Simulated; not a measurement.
# YHSe under strains and displacements

All numbers below come from DFT PBEsol, scalar-relativistic, plane waves, PAW.

Settings: cutoff 420 eV, Γ-centred mesh 9×9×8 on the computed 3-atom cell, Gaussian smearing of 0.02 eV; no spin polarisation.

Reference cell:

```xyz
3
Lattice="3.8409 0.0000 0.0000 -1.9205 3.3263 0.0000 0.0000 0.0000 3.9155" Properties=species:S:1:pos:R:3 pbc="T T T"
Y     0.0000    0.0000    0.0000
H     0.0000    2.2176    0.0000
Se    1.9205    1.1088    1.9578
```

Each variant moves atoms of this cell by the vectors given, if any (Å), and then applies a symmetric strain (tensor components, Cartesian axes). The reference cell isn't relaxed at this level. Energies are per atom at zero smearing, counted from the lowest variant. Pressure is positive in compression.

1. strain (xx yy zz yz xz xy, %) 0.33 -1.95 -3.39 -1.95 -0.21 0.53; moves: Y1 (0.000, 0.017, 0.002); H2 (0.029, -0.024, -0.009); Se3 (-0.029, 0.007, 0.007)
2. no strain; moves: Se3 (0.039, 0.022, -0.078)
3. strain (xx yy zz yz xz xy, %) 2.37 2.37 5.37 0.00 0.00 0.00
4. strain (xx yy zz yz xz xy, %) -1.83 -1.83 -4.83 0.00 0.00 0.00

```tsv
result	ΔE (meV/atom)	P (GPa)	largest force (eV/Å)	gap on mesh (eV)
A	0.0	4.54	0.00	1.08
B	71.5	-9.39	0.00	1.69
C	2.0	-3.13	0.53	1.42
D	1.2	1.24	0.26	1.15
```

Task: Which variant gave which result?

Result: A is 4, B is 3, C is 2, D is 1. The pressure falls as the cell grows: from the smallest volume to the largest the variants are 4, 1, 2, 3.

An odd mesh misses points on the zone edge, so a gap read on it can be too wide.

Timing: 4 timed runs behind this (PBEsol single point; inputs of 3 atoms) took 5 to 48 s of wall time each, on one thread (processor not recorded). Launch command: `dft run input.yaml --threads 1 --pin off --max-ram 1331MiB --backend cpu --events-out ev --progress --plain --runs-dir out`. The program was a development build.
